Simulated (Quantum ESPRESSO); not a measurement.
HfBe2 under changes of volume

One of the cells (13.072 Å³/atom); the others are scaled copies at fixed shape and fractional positions:

```
Hf Be
1.0
     3.77950    0.00000    0.00000
    -1.88975    3.27314    0.00000
     0.00000    0.00000    3.16996
Hf Be
1 2
Cartesian
  0.0000 0.0000 0.0000
  1.8898 1.0910 1.5850
  0.0000 2.1821 1.5850
```

The cell comes from a database or a generator and needn't be the stable form of this composition.

- Program: Quantum ESPRESSO 7.5
- Functional: PBE
- Potentials or basis: SSSP 1.3 efficiency PBE
- Cutoff: 816 eV
- Density cutoff: 5987 eV
- k mesh: 8 × 8 × 8
- Occupations: fermi-dirac, width 0.05 eV
- Spin: no spin polarisation

```csv
volume (Å³/atom),energy over the lowest point (meV/atom),pressure (GPa)
12.287,26.01,10.1
12.549,12.31,6.8
12.810,3.80,3.7
13.072,0.00,1.0
13.333,0.49,-1.5
13.595,?,?
13.856,12.86,-5.9
```

What does the run at 13.595 Å³/atom give?

Energy over the lowest point 4.90 meV/atom; pressure -3.8 GPa.

Worked out: A Birch-Murnaghan fit of order 3 (a polynomial in V^(-2/3)) to the other rows has its minimum at 13.17 Å³/atom with B0 = V·E''(V) = 128 GPa and B' = 3.7 at fixed shape and positions, which overstates the stiffness. It gives 4.90 meV/atom at 13.595 Å³/atom, against the run's 4.90, and -dE/dV = -3.8 GPa, against -3.8.

Energies are extrapolated to zero smearing.

Cost: 7 timed runs behind this (PBE single point; inputs of 3 atoms) took 28 to 34 s of wall time each (median 33 s), on one thread of Arm Neoverse V1. Launch command: `OMP_NUM_THREADS=1 pw.x -in pw.in > pw.out`. The hosts were shared, so the times are rough.
